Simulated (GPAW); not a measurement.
Runs of GPAW 26.7.0 on Au. It takes space group P6_3/mmc (No. 194, hexagonal). The conventional cell has a = 2.900 Å, b = 2.900 Å, c = 4.880 Å, α = 90.00°, β = 90.00°, γ = 120.00°. Au (site symmetry -6m2) is surrounded by 12 Au at 2.90 to 2.96 Å. This isn't the form of Au at room conditions, which is fcc.

```csv
level,gap on the mesh (eV),pressure (GPa),relaxed volume (Å³/atom)
PBEsol+D3(BJ)+ATM,none,-0.1,16.88
PBEsol+D3(BJ),none,-0.1,16.74
PBEsol+D4,none,-0.1,16.97
PBEsol+D3,none,-0.1,(b)
PBEsol,none,-0.1,(a)
```

Alike in all rows: task relaxation of cell and atoms; potentials or basis PAW data sets generated in the run's folder for this functional, pw; no spin polarisation; cell relaxed; k mesh 9 × 9 × 5; cutoff (eV) 600; smearing fermi-dirac 0.05 eV.

Fill in the values left out.

(a) 17.30; (b) 16.81.

Caveats: with this Au data set, volumes or pressures lay over 1.5 % or 2 GPa off other programs in two to four cells of ten; the real-space grid changes only in steps as the cell moves; pairwise dispersion overbinds metals, which lowers pressure and volume (some runs).

A k mesh can miss the band edges, and the runs leave out spin-orbit coupling on Au.

A gap of «none» marks a metal or a gap under the smearing width.

Cost: 5 timed runs behind this (inputs of 2 atoms) took 71 to 90 s of wall time each (median 75 s), on one thread of Intel Xeon 6975P-C (Granite Rapids). Among them: PBEsol cell relaxation, 71 s; PBEsol+D3 cell relaxation, 74 s; PBEsol+D3(BJ) cell relaxation, 75 s; PBEsol+D4 cell relaxation, 90 s. Each time covers all that its run computed. The hosts were shared with other jobs.
